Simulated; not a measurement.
Y₂CI₂ (P-3m1) from a database of computed structures, relaxed with r2SCAN+rVV10 in a plane-wave code. The symmetry is P-3m1 (No. 164, trigonal); conventional cell a = 3.858 Å, c = 10.470 Å, 26.99 Å³ an atom. Y has 3 C at 2.58 Å and 3 I at 3.10 Å; C has 6 Y at 2.58 Å; I has 3 Y at 3.10 Å.

The axes x, y and z are those of this cell:
```xyz
5
Lattice="3.8575 0.0000 0.0000 -1.9288 3.3407 0.0000 0.0000 0.0000 10.4702" Properties=species:S:1:pos:R:3 pbc="T T T"
Y     0.0000    2.2272    1.3096
Y     1.9288    1.1136    9.1607
C     0.0000    0.0000    0.0000
I     0.0000    2.2272    7.0071
I     1.9288    1.1136    3.4631
```

Unstrained: The PBE gap is indirect, 0.459 eV (Γ to M), below the direct gap of 0.860 eV at M. The r2SCAN gap is indirect, 0.789 eV (Γ to M), below the direct gap of 1.175 eV at M. With HSE06 the valence top lies at Γ and the conduction bottom at M, 1.151 eV higher; the smallest vertical gap, at M, is 1.603 eV. Meshes: PBE 12×12×4, r2SCAN 12×12×4, HSE06 6×6×2. Strains are changes of length per length, and xy shears are angles. After each strain the atoms were relaxed again with r2SCAN+rVV10 in this cell and within any symmetry left, so distortions that break it or need a larger cell weren't tested; points keep the names that they have in the unstrained zone. (Simulation; spin polarisation is off.)

Problem. Estimate what uniaxial -1.18 % along y, other directions held does to the gap.

Solution. PBE: the gap goes from 0.459 to 0.368 eV (-0.091 eV). r2SCAN: the gap goes from 0.789 to 0.697 eV (-0.092 eV). HSE06: the gap goes from 1.151 to 1.058 eV (-0.093 eV).

Problem. Apply xy shear, engineering strain (angle) -3.98 %. How far does the gap move, against the unstrained cell?

Solution. PBE: the gap goes from 0.459 to 0.343 eV (-0.116 eV). r2SCAN: the gap goes from 0.789 to 0.670 eV (-0.119 eV). HSE06: the gap goes from 1.151 to 1.036 eV (-0.115 eV).

Problem. Estimate what biaxial +0.73 % in x and y, z held does to the gap.

Solution. PBE: the gap goes from 0.459 to 0.523 eV (+0.064 eV). r2SCAN: the gap goes from 0.789 to 0.853 eV (+0.064 eV). HSE06: the gap goes from 1.151 to 1.217 eV (+0.066 eV).

No spin-orbit coupling is included; it can move band edges with weight on the heavy atoms by tenths of an eV.

The meshes of the hybrids are coarse, so their gaps aren't converged to the digits shown.

Wall times with 5 atoms in the input: PBE single point (4 runs), 5.7 to 27 s each; r2SCAN single point (4 runs), 12 to 47 s each; HSE06 single point (4 runs), 1.7 to 2.9 min each. They ran on 4 threads of Arm Neoverse V1. Launch command: `dft run input.yaml --threads 4 --pin off --max-ram 4608MiB --backend cpu --events-out ev --progress --plain --runs-dir out`. Each time covers all that its run computed. The hosts were shared, so the times are rough. The program was a development build.
